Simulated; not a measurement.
The system is ScGa3.

```xyz
4
Lattice="4.0950 0.0000 0.0000 0.0000 4.0950 0.0000 0.0000 0.0000 4.0950" Properties=species:S:1:pos:R:3 pbc="T T T"
Ga    2.0475    2.0475    0.0000
Ga    2.0475    0.0000    2.0475
Ga    0.0000    2.0475    2.0475
Sc    0.0000    0.0000    0.0000
```

* Program: an electronic-structure code
* Task: relaxation of cell and atoms
* Functional: revPBE
* Dispersion: D3(BJ)
* Potentials or basis: built-in PAW
* Cutoff: 420 eV (not typed: the program's choice for these potentials)
* k mesh: 7 × 7 × 7
* Occupations: fermi-dirac, width 0.05 eV
* Spin: no spin polarisation

At the start: volume 17.17 Å³/atom.

Q: How do energy, volume and symmetry change on relaxing?

A: It ends after 5 steps and the volume is 16.27 Å³/atom (-5.2 %); space group Pm-3m (No. 221, to 0.05 Å).

Step by step:
```
step  energy change (eV)  largest force (eV/Å)  volume (Å³)
   1              0.0000                0.0000        68.67
   2             -0.0390                0.0000        63.65
   3             -0.0470                0.0000        65.28
   4             -0.0472                0.0000        65.10
   5             -0.0457                0.0000        65.10
```

Final structure:
```cif
data_structure
_symmetry_space_group_name_H-M 'P 1'
_symmetry_Int_Tables_number 1
_cell_length_a 4.0227
_cell_length_b 4.0227
_cell_length_c 4.0227
_cell_angle_alpha 90.000
_cell_angle_beta 90.000
_cell_angle_gamma 90.000
_cell_volume 65.10
loop_
_atom_site_label
_atom_site_type_symbol
_atom_site_fract_x
_atom_site_fract_y
_atom_site_fract_z
_atom_site_occupancy
Ga1 Ga 0.50000 0.50000 0.00000 1
Ga2 Ga 0.50000 0.00000 0.50000 1
Ga3 Ga 0.00000 0.50000 0.50000 1
Sc1 Sc 0.00000 0.00000 0.00000 1
```

Caveat: the plane-wave basis is chosen anew once the cell has moved, so the energies of steps on either side of that aren't comparable; the PAW data sets come from PBE, with cores solved anew for the run's functional, which leaves a small shift of forces and pressure.

Time and hardware: the revPBE+D3(BJ) cell relaxation behind this (4 atoms in its input) took 2.2 s on 2 threads of AMD EPYC 9R45 (Zen 5), with a peak memory of 0.45 GiB. Command: `dft run input.yaml --threads 2 --pin off --max-ram 5632MiB --backend cpu --events-out ev --progress --plain --runs-dir out`. The host was shared, and the program was a development build.
